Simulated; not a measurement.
**TlF: pressure against volume**

A database entry relaxed whole under r2SCAN (P4/nmm):

```
Tl F
1.0
     3.69752    0.00000    0.00000
     0.00000    3.69752    0.00000
     0.00000    0.00000    6.30673
Tl F
2 2
Direct
  0.50000 0.00000 0.25143
  0.00000 0.50000 0.74857
  0.50000 0.00000 0.86630
  0.00000 0.50000 0.13370
```

The cell was scaled uniformly, its shape held, and the atoms relaxed at each volume with plane-wave PAW DFT (r2SCAN, 500 eV, 8×8×6 Γ-centred mesh, fermi-dirac occupations of width 0.020 eV; no spin, no spin-orbit coupling). One row is withheld.

```csv
volume (Å³/atom),energy over the lowest (meV/atom),pressure (GPa)
20.263,5.4,1.44
20.694,2.3,0.89
21.125,0.6,0.42
21.556,0.0,-0.01
21.987,?,?
22.418,1.7,-0.64
22.849,3.8,-0.89
```

Q: Fit the pressures of the other rows to the third-order Birch-Murnaghan form.

A: With f = [(V₀/V)^(2/3) − 1]/2 and P = 3B₀f(1 + 2f)^(5/2)[1 + 3(B₀′ − 4)f/2], least squares gives V₀ = 21.56 Å³ an atom, B₀ = 18.8 GPa and B₀′ = 7.0; the rows miss the fit by less than 0.01 GPa. The slope of the energies differs from these pressures by less than 0.05 GPa.

Q: What does the withheld row hold?

A: The fit gives -0.35 GPa at 21.987 Å³; the run gave -0.33 GPa and 0.4 meV an atom.

Caveats: the shape of the cell was held, so B₀ is an upper bound where the axes differ in stiffness; 0 K, fixed nuclei; the symmetry was kept, and this need not be the phase that is stable at 0 K; one mesh for all volumes; no dispersion correction, so weakly bound layers stand too far apart; pressure is positive in compression.

Cost: 8 timed runs behind this (inputs of 4 atoms) needed 29 to 64 s of wall time each (median 59 s), on 2 threads of Arm Neoverse V2. Launch command: `dft run input.yaml --threads 2 --pin off --max-ram 5632MiB --backend cpu --events-out ev --progress --plain --runs-dir out`. The hosts were shared, so the times are rough. The program was a development build.
